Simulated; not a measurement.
The system is TaNi3.

```
Ta Ni
1.0
     0.00000    2.55115    3.70454
     2.54639    0.00000    3.70454
     2.54639    2.55115    0.00000
Ta Ni
1 3
Direct
  0.00000 0.00000 0.00000
  0.75000 0.75000 0.75000
  0.25000 0.25000 0.25000
  0.50000 0.50000 0.50000
```

The cell comes from a database or a generator and needn't be the stable form of this composition.

Program: an electronic-structure code. Alike in all runs: potentials or basis all-electron LAPW, scalar-relativistic; spin collinear, ferromagnetic start; cell as given; k mesh 8 × 8 × 8; smearing fermi-dirac 0.05 eV.

Task: Order these runs on this cell by their pressure, lowest first.
A. level LDA; cutoff (eV) 298; basis error allowed 0.002 eV/atom
B. level r2SCAN; cutoff (eV) 298; basis error allowed 0.002 eV/atom
C. level PBEsol; cutoff (eV) 322; basis error allowed 0.001 eV/atom

Result: A (-9.7 GPa), C (-2.6 GPa), B (-0.5 GPa).

Not every run made on this cell is shown here.

Wall times with 4 atoms in the input: PBEsol single point, 71 s; LDA band structure, 81 s; r2SCAN band structure, 2 min. They ran on 4 threads of Arm Neoverse V2. Each time covers all that its run computed. The hosts were shared, so the times are rough. The program was a development build.
